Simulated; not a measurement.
Computed with DFT PBEsol, scalar-relativistic, plane waves, PAW.

Plane waves to 420 eV, a k mesh through Γ of 6×6×6 on the computed 3-atom cell and Gaussian smearing (0.02 eV); no spin polarisation.

```yaml
crystal:
  lattice:
    - [0.00000, 3.83800, 3.83800]
    - [3.83800, 0.00000, 3.83800]
    - [3.83800, 3.83800, 0.00000]
  atoms:
    - { symbol: K, position: [0.25000, 0.25000, 0.25000] }
    - { symbol: K, position: [0.75000, 0.75000, 0.75000] }
    - { symbol: Se, position: [0.95478, 0.94839, 0.03972] }
```

**Question.** Is this geometry at equilibrium? Which atom feels the largest force?

**Answer.** It isn't. Atom 3 (Se) feels (0.12, 0.05, 0.71) eV/Å, 0.722 eV/Å in size.

**Question.** Give all forces and the stress.

**Answer.**
```
atom Fx Fy Fz
  K1  -0.035   0.022  -0.352
  K2  -0.080  -0.076  -0.358
 Se3   0.115   0.053   0.710
```
Stress (GPa, compression positive):
```
 0.45  0.01  0.16
 0.01  0.46  0.07
 0.16  0.07 -0.20
```

The PBEsol single point behind this (3 atoms in its input) took 10 s of wall time on one thread (processor not recorded). The command was `dft run input.yaml --threads 1 --pin off --max-ram 1331MiB --backend cpu --events-out ev --progress --plain --runs-dir out`. The program was a development build.
